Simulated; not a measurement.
# Sn: what the functional changes

How much do pressure and electronic structure of Sn hang on the functional? The cell is held and solved under LDA, PBEsol, r²SCAN.

Computed with an electronic-structure code (DFT, scalar-relativistic, functionals as named in each step, unless a step's input says otherwise).

## Step 1: The system as given

The structure is cubic, space group Fd-3m (No. 227). Conventional cell: a = 6.491 Å, b = 6.491 Å, c = 6.491 Å, α = 90.00°, β = 90.00°, γ = 90.00°. Around Sn (site symmetry -43m) lie 4 Sn at 2.81 Å.

As a file:

```
Sn
1.0
     0.00000    3.24560    3.24560
     3.24560    0.00000    3.24560
     3.24560    3.24560    0.00000
Sn
2
Direct
  0.50000 0.50000 0.50000
  0.75000 0.75000 0.75000
```

Atoms are numbered in the order of the input: Sn1, Sn2.

## Step 2: LDA, LAPW

Input file input.yaml:

```yaml
crystal:
  lattice:
    - [0.0, 3.2456, 3.2456]
    - [3.2456, 0.0, 3.2456]
    - [3.2456, 3.2456, 0.0]
  atoms:
    - { symbol: Sn, position: [0.5, 0.5, 0.5] }
    - { symbol: Sn, position: [0.75, 0.75, 0.75] }
kpoints:
  mp_grid: { grid: [11, 11, 11] }
  band_path:
    path:
      - [0.0, 0.0, 0.0]
      - [0.5, 0.0, 0.5]
      - [0.625, 0.25, 0.625]
      - [0.375, 0.375, 0.75]
      - [0.0, 0.0, 0.0]
      - [0.5, 0.5, 0.5]
      - [0.5, 0.25, 0.75]
      - [0.5, 0.0, 0.5]
    npoints: 5
scf:
  occupations: { method: fermi_dirac, width: 0.05 }
hamiltonian:
  xc: lda
  pseudopotentials: { kind: all_electron, lapw: { basis_error: 0.001 } }
output:
  forces: true
  stress: true
  eigenvalues: true
```

Output (excerpt; [...] marks lines left out):

```text
LAPW: plane waves up to 8.177 Å⁻¹, error target 1.0e-3 eV per atom; small_component_spin mean_spin; Sn in spheres of 1.405 Å, 22 of its electrons in bands, Dirac shells []
[...]
Pseudopotentials: kind: all_electron
Pseudopotential: Sn, LAPW, valence charge 22, Koelling and Harmon's equation, gaussian nucleus
Functional definition: SPW92
[...]
Crystal: 2 atoms, lattice volume = 68.378 Å³
Basis set: ecut = 254.724815910799 eV, 609 PW (Γ), exchange–correlation at level 2
Bands: 27, of which v1, the nominal top of the filled ones, is band 22 counted from 1 (21 counted from 0)
Symmetry: 48 space group operations
Space group: Fd-3m (ITA 227), of the structure as read, at distance tolerance 4.1e-5 Å
k-points: 56 of 1331
[...]
SCF iter   1: F=—  HF=-335889.917723 eV  |F-HF|=—  |Δ(HF+E_count)|=         —  Δρ=1.83e-2  dr2=2.99e-1  ethr=6.74e-4  ⟨swp⟩=2.8  Hψ=9754  notcnv=0
[...]
the basis was enlarged: its passes take 104.3 KiB over the memory plan, 1 of 1 planned eigensolver slots
[...]
SCF iter   8: F=-335889.809726 eV  HF=-335889.809726 eV  |F-HF|=9.85e-8  |Δ(HF+E_count)|=   3.66e-7  Δρ=9.49e-6  dr2=3.81e-8  ethr=1.27e-9  ⟨swp⟩=3.0  Hψ=4431  notcnv=0
[...]
NSCF: frozen V_eff on 36 k-points
SCF converged after 8 iterations
Free energy (F): -335889.809726 eV
[...]
E sigma→0 (E₀):  -335889.808702 eV
Entropy (-TS):   -0.002048 eV (-1.024 meV/atom)
Fermi energy:    9.799203 eV
[...]
--- Forces (eV/Å), atoms counted from 1 ---
  atom   1  Sn    -0.00000000     0.00000000    -0.00000000
  atom   2  Sn    -0.00000000    -0.00000000    -0.00000000
[...]
--- Stress (GPa, compression-positive) ---
       -0.338839       0.000000      -0.000000
        0.000000      -0.338839      -0.000000
       -0.000000      -0.000000      -0.338839
  P = ⅓ Tr σ = -0.3388 GPa (-3.388 kbar)
--- Band table (eV; the first three rows and the last of 56) ---
[...]
```

Run time: 21 s. Hardware: 1 thread, shared host.

This run gives: pressure -0.34 GPa; no gap.

## Step 3: LDA, PAW

input.yaml: that of step 2 with these lines changed.

```diff
@@ -25,3 +25,3 @@
   xc: lda
-  pseudopotentials: { kind: all_electron, lapw: { basis_error: 0.001 } }
+  pseudopotentials: { kind: paw }
 output:
@@ -30 +30,2 @@
   eigenvalues: true
+  efg: { contact_densities: true }
```

Output (excerpt; [...] marks lines left out):

```text
Sn: output.efg is read without spin–orbit coupling, which moves field gradients at and beside such atoms by some per cent and up to a factor of two; PAW files take it under magnetization.noncollinear and magnetization.spin_orbit
[...]
Pseudopotentials: kind: paw
Pseudopotential: Sn, paw, valence charge 14, recommended cutoff 420 eV (normal)
[... 1 set-up line as earlier in the session ...]
[...]
Crystal: 2 atoms, lattice volume = 68.378 Å³
Basis set: ecut = 420 eV, 1363 PW (Γ)
Bands: 18, of which v1, the nominal top of the filled ones, is band 14 counted from 1 (13 counted from 0)
[... 2 set-up lines as earlier in the session ...]
k-points: 56 of 1331
[...]
SCF iter   1: F=—  HF=-11759.033236 eV  |F-HF|=—  |Δ(HF+E_count)|=         —  Δρ=6.16e-3  dr2=1.15e-2  ethr=1.77e-3  ⟨swp⟩=6.1  Hψ=5441  notcnv=0
[...]
  atom   1  Sn     0.00000000    -0.00000000    -0.00000000
  atom   2  Sn     0.00000000     0.00000000    -0.00000000
[...]
--- Stress (GPa, compression-positive) ---
       -0.343715      -0.000000      -0.000000
        0.000000      -0.343715       0.000000
        0.000000      -0.000000      -0.343715
  P = ⅓ Tr σ = -0.3437 GPa (-3.437 kbar)
--- PAW observables at the nuclei: V_zz in 10²¹ V/m², potentials from the cell's mean, atoms counted from 1 ---
  atom   1  Sn V_zz =    +0.000000   η = 0.0000   by run symmetry: forbidden
            electrostatic potential = -8170.608069 V   contact ρ = 1231452.297174 e/Å³
  atom   2  Sn V_zz =    +0.000000   η = 0.0000   by run symmetry: forbidden
            electrostatic potential = -8170.608069 V   contact ρ = 1231452.297174 e/Å³
--- Band table (eV; the first three rows and the last of 56) ---
  k-point 0: bands = ["-14.1158", "-14.1158", "-14.1158", "-14.0543", "-14.0543", "-13.7431", "-13.7431", "-13.7431", "-13.7335", "-13.7335", "-3.1744", "6.6284", "7.5744", "7.5744", "7.5744", "9.6387", "9.6387", "9.6387"]
[...]
```

Wall time 6.2 s (1 thread, shared host).

Result: pressure -0.34 GPa; no gap.

## Step 4: PBEsol, LAPW

input.yaml: that of step 3 with these lines changed.

```diff
@@ -24,4 +24,4 @@
 hamiltonian:
-  xc: lda
-  pseudopotentials: { kind: paw }
+  xc: pbesol
+  pseudopotentials: { kind: all_electron, lapw: { basis_error: 0.001 } }
 output:
@@ -30,2 +30 @@
   eigenvalues: true
-  efg: { contact_densities: true }
```

Output (excerpt; [...] marks lines left out):

```text
LAPW: plane waves up to 8.172 Å⁻¹, error target 1.0e-3 eV per atom; small_component_spin mean_spin; Sn in spheres of 1.405 Å, 22 of its electrons in bands, Dirac shells []
[...]
[... 2 set-up lines as earlier in the session ...]
Functional definition: PBEsol
[...]
Crystal: 2 atoms, lattice volume = 68.378 Å³
Basis set: ecut = 254.41795670451543 eV, 609 PW (Γ), exchange–correlation at level 2
Bands: 27, of which v1, the nominal top of the filled ones, is band 22 counted from 1 (21 counted from 0)
[... 2 set-up lines as earlier in the session ...]
k-points: 56 of 1331
[...]
SCF iter   1: F=—  HF=-336030.074013 eV  |F-HF|=—  |Δ(HF+E_count)|=         —  Δρ=1.82e-2  dr2=2.81e-1  ethr=6.33e-4  ⟨swp⟩=2.9  Hψ=9767  notcnv=0
[...]
the basis was enlarged: its passes take 82.8 KiB over the memory plan, 1 of 1 planned eigensolver slots
[...]
SCF iter   8: F=-336029.997403 eV  HF=-336029.997402 eV  |F-HF|=4.38e-7  |Δ(HF+E_count)|=   3.82e-6  Δρ=1.25e-5  dr2=7.23e-8  ethr=2.10e-9  ⟨swp⟩=3.0  Hψ=4432  notcnv=0
[...]
NSCF: frozen V_eff on 36 k-points
SCF converged after 8 iterations
Free energy (F): -336029.997403 eV
[...]
E sigma→0 (E₀):  -336029.996481 eV
Entropy (-TS):   -0.001844 eV (-0.922 meV/atom)
Fermi energy:    9.997807 eV
[...]
--- Forces (eV/Å), atoms counted from 1 ---
  atom   1  Sn     0.00000000    -0.00000000    -0.00000000
  atom   2  Sn     0.00000000     0.00000000     0.00000000
[...]
--- Stress (GPa, compression-positive) ---
        0.994129      -0.000000       0.000000
       -0.000000       0.994129       0.000000
        0.000000       0.000000       0.994129
  P = ⅓ Tr σ = 0.9941 GPa (9.941 kbar)
--- Band table (eV; the first three rows and the last of 56) ---
[...]
```

It took 21 s on 1 thread, shared host.

Result: pressure 0.99 GPa; no gap.

## Step 5: PBEsol, PAW

input.yaml: that of step 4 with these lines changed.

```diff
@@ -25,3 +25,3 @@
   xc: pbesol
-  pseudopotentials: { kind: all_electron, lapw: { basis_error: 0.001 } }
+  pseudopotentials: { kind: paw }
 output:
@@ -30 +30,2 @@
   eigenvalues: true
+  efg: { contact_densities: true }
```

Output (excerpt; [...] marks lines left out):

```text
Sn: output.efg is read without spin–orbit coupling, which moves field gradients at and beside such atoms by some per cent and up to a factor of two; PAW files take it under magnetization.noncollinear and magnetization.spin_orbit
[...]
[... 3 set-up lines as earlier in the session ...]
[...]
Crystal: 2 atoms, lattice volume = 68.378 Å³
Basis set: ecut = 420 eV, 1363 PW (Γ), exchange–correlation on 64×64×64 points (8 copies of the dense FFT grid, shifted against one another)
Bands: 18, of which v1, the nominal top of the filled ones, is band 14 counted from 1 (13 counted from 0)
[... 2 set-up lines as earlier in the session ...]
k-points: 56 of 1331
[...]
  atom   1  Sn     0.00000000     0.00000000     0.00000000
  atom   2  Sn     0.00000000    -0.00000000    -0.00000000
[...]
--- Stress (GPa, compression-positive) ---
        0.994160       0.000000      -0.000000
        0.000000       0.994160       0.000000
        0.000000      -0.000000       0.994160
  P = ⅓ Tr σ = 0.9942 GPa (9.942 kbar)
--- PAW observables at the nuclei: V_zz in 10²¹ V/m², potentials from the cell's mean, atoms counted from 1 ---
  atom   1  Sn V_zz =    -0.000000   η = 0.0000   by run symmetry: forbidden
            electrostatic potential = -8170.732076 V   contact ρ = 1234587.554248 e/Å³
  atom   2  Sn V_zz =    +0.000000   η = 0.0000   by run symmetry: forbidden
            electrostatic potential = -8170.732076 V   contact ρ = 1234587.554248 e/Å³
--- Band table (eV; the first three rows and the last of 56) ---
  k-point 0: bands = ["-13.9580", "-13.9580", "-13.9580", "-13.8972", "-13.8972", "-13.5868", "-13.5868", "-13.5868", "-13.5773", "-13.5773", "-2.9594", "6.9683", "7.7523", "7.7523", "7.7523", "9.8157", "9.8157", "9.8157"]
[...]
```

Wall time 5.8 s (1 thread, shared host).

Result: pressure 0.99 GPa; no gap.

## Step 6: r²SCAN, LAPW

input.yaml: that of step 5 with these lines changed.

```diff
@@ -24,4 +24,4 @@
 hamiltonian:
-  xc: pbesol
-  pseudopotentials: { kind: paw }
+  xc: r2scan
+  pseudopotentials: { kind: all_electron, lapw: { basis_error: 0.001 } }
 output:
@@ -30,2 +30 @@
   eigenvalues: true
-  efg: { contact_densities: true }
```

Output (excerpt; [...] marks lines left out):

```text
LAPW: plane waves up to 8.169 Å⁻¹, error target 1.0e-3 eV per atom; small_component_spin mean_spin; Sn in spheres of 1.405 Å, 22 of its electrons in bands, Dirac shells []
[...]
[... 2 set-up lines as earlier in the session ...]
Functional definition: r2SCAN
[...]
Crystal: 2 atoms, lattice volume = 68.378 Å³
Basis set: ecut = 254.26829552435163 eV, 609 PW (Γ), exchange–correlation at level 3
Bands: 27, of which v1, the nominal top of the filled ones, is band 22 counted from 1 (21 counted from 0)
[... 2 set-up lines as earlier in the session ...]
k-points: 56 of 1331
[...]
SCF iter   1: F=—  HF=-336225.596136 eV  |F-HF|=—  |Δ(HF+E_count)|=         —  Δρ=1.84e-2  dr2=2.98e-1  dr2_τ=2.86e-3  ethr=6.73e-4  ⟨swp⟩=2.8  Hψ=9706  notcnv=0
[...]
the basis was enlarged: its passes take 590.6 KiB over the memory plan, 1 of 1 planned eigensolver slots
[...]
SCF iter   7: F=-336225.651955 eV  HF=-336225.651955 eV  |F-HF|=4.07e-10  |Δ(HF+E_count)|=   3.66e-7  Δρ=1.83e-6  dr2=3.41e-9  dr2_τ=7.37e-10  ethr=1.62e-10  ⟨swp⟩=3.0  Hψ=4432  notcnv=0
[...]
NSCF: frozen V_eff on 36 k-points
SCF converged after 7 iterations
Free energy (F): -336225.651955 eV
[...]
E sigma→0 (E₀):  -336225.651696 eV
Entropy (-TS):   -0.000518 eV (-0.259 meV/atom)
Fermi energy:    10.127928 eV
[...]
--- Forces (eV/Å), atoms counted from 1 ---
  atom   1  Sn    -0.00000000     0.00000000     0.00000000
  atom   2  Sn     0.00000000    -0.00000000    -0.00000000
[...]
--- Stress (GPa, compression-positive) ---
        1.625030      -0.000000       0.000000
       -0.000000       1.625030       0.000000
        0.000000       0.000000       1.625030
  P = ⅓ Tr σ = 1.6250 GPa (16.250 kbar)
--- Band table (eV; the first three rows and the last of 56) ---
[...]
```

Run time: 22 s. Hardware: 1 thread, shared host.

Result: pressure 1.63 GPa; no gap.

## Step 7: r²SCAN, PAW

input.yaml: that of step 6 with these lines changed.

```diff
@@ -25,3 +25,3 @@
   xc: r2scan
-  pseudopotentials: { kind: all_electron, lapw: { basis_error: 0.001 } }
+  pseudopotentials: { kind: paw }
 output:
@@ -30 +30,2 @@
   eigenvalues: true
+  efg: { contact_densities: true }
```

Output (excerpt; [...] marks lines left out):

```text
Sn: output.efg is read without spin–orbit coupling, which moves field gradients at and beside such atoms by some per cent and up to a factor of two; PAW files take it under magnetization.noncollinear and magnetization.spin_orbit
[...]
[... 1 set-up line as earlier in the session ...]
Pseudopotential: Sn, paw, valence charge 14, recommended cutoff 500 eV (meta_gga)
[... 1 set-up line as earlier in the session ...]
[...]
Crystal: 2 atoms, lattice volume = 68.378 Å³
Basis set: ecut = 500 eV, 1807 PW (Γ), exchange–correlation on 144×144×144 points (64 copies of the dense FFT grid, shifted against one another)
Bands: 18, of which v1, the nominal top of the filled ones, is band 14 counted from 1 (13 counted from 0)
[... 2 set-up lines as earlier in the session ...]
k-points: 56 of 1331
[...]
  atom   1  Sn     0.00000000     0.00000000    -0.00000000
  atom   2  Sn    -0.00000000     0.00000000    -0.00000000
[...]
--- Stress (GPa, compression-positive) ---
        1.616592       0.000000       0.000000
       -0.000000       1.616592       0.000000
        0.000000       0.000000       1.616592
  P = ⅓ Tr σ = 1.6166 GPa (16.166 kbar)
--- PAW observables at the nuclei: V_zz in 10²¹ V/m², potentials from the cell's mean, atoms counted from 1 ---
  atom   1  Sn V_zz =    +0.000000   η = 0.0000   by run symmetry: forbidden
            electrostatic potential = -8171.186563 V   contact ρ = 1235577.726251 e/Å³
  atom   2  Sn V_zz =    +0.000000   η = 0.0000   by run symmetry: forbidden
            electrostatic potential = -8171.186563 V   contact ρ = 1235577.726251 e/Å³
--- Band table (eV; the first three rows and the last of 56) ---
  k-point 0: bands = ["-14.7098", "-14.7098", "-14.7098", "-14.6460", "-14.6460", "-14.3214", "-14.3214", "-14.3214", "-14.3054", "-14.3054", "-3.3758", "7.3891", "7.7580", "7.7580", "7.7580", "9.9744", "9.9744", "9.9744"]
[...]
```

Wall time 12 s (1 thread, shared host).

This run gives: pressure 1.62 GPa; no gap.

## Step 8: Comparison

```
         run  pressure (GPa)  SCF cycles, all passes   time
   LDA, LAPW           -0.34                       8   21 s
    LDA, PAW           -0.34                       6  6.2 s
PBEsol, LAPW            0.99                       8   21 s
 PBEsol, PAW            0.99                       7  5.8 s
r²SCAN, LAPW            1.63                       7   22 s
 r²SCAN, PAW            1.62                       6   12 s
```

## Step 9: Outcome

| quantity | value |
| --- | --- |
| pressure, LDA (LAPW) | -0.34 GPa |
| pressure, PBEsol (LAPW) | 0.99 GPa |
| pressure, r²SCAN (LAPW) | 1.63 GPa |

In words: LAPW pressures run LDA (-0.3 GPa) < PBEsol (1.0 GPa) < r²SCAN (1.6 GPa); a lower pressure means a smaller equilibrium volume. Over the pairs set side by side here (LDA, PBEsol, r²SCAN), PAW stays within 0.01 GPa of LAPW.
